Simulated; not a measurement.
La2TeI2:

```
La I Te
1.0
     2.28346    1.31836   11.10370
    -2.28346    1.31836   11.10370
     0.00000   -2.63671   11.10370
La I Te
2 2 1
Direct
  0.88609 0.88609 0.88609
  0.11391 0.11391 0.11391
  0.71982 0.71982 0.71982
  0.28018 0.28018 0.28018
  0.50000 0.50000 0.50000
```

The cell comes from a database or a generator and needn't be the stable form of this composition.

- Program: an electronic-structure code
- Task: single point
- Functional: PBE
- Potentials or basis: built-in PAW
- Cutoff: 420 eV (not typed: the program's choice for these potentials)
- k mesh: 7 × 7 × 7
- Occupations: fermi-dirac, width 0.05 eV
- Spin: no spin polarisation

On this cell: pressure 0.1 GPa; largest force 0.082 eV/Å; band gap on the k mesh none (metal or under the smearing width).

The same run follows on a disturbed copy (atoms moved at random, drawn with an rms of 0.05 Å):

```
CELL_PARAMETERS angstrom
2.28346 1.31836 11.10370
-2.28346 1.31836 11.10370
0.00000 -2.63671 11.10370
ATOMIC_POSITIONS crystal
La 0.89429 0.87848 0.88519
La 0.12704 0.09940 0.11733
I 0.71577 0.72363 0.71967
I 0.27543 0.27937 0.28197
Te 0.49162 0.50317 0.50610
```

Task: What changes?

Result: The energy (extrapolated to zero smearing) moves by +7.0 meV/atom; pressure 0.3 GPa; largest force 0.606 eV/Å; band gap on the k mesh none (metal or under the smearing width).

Forces on the atoms (eV/Å):
```
La  -0.342 -0.130  0.029
La  -0.453 -0.019 -0.227
I    0.123 -0.011  0.143
I    0.083  0.024  0.061
Te   0.590  0.136 -0.006
```

Stress tensor (GPa, compression positive):
```
 0.24 -0.06  0.03
-0.06  0.19 -0.05
 0.03 -0.05  0.57
```

Time and hardware: of two timed runs behind this (PBE single point; inputs of 5 atoms), the shorter took 4.9 s of wall time and the longer 22 s, on 2 threads of AMD EPYC 9B45 (Zen 5). Launch command: `dft run input.yaml --threads 2 --pin off --max-ram 5120MiB --backend cpu --events-out ev --progress --plain --runs-dir out`. The hosts were shared, and the program was a development build.
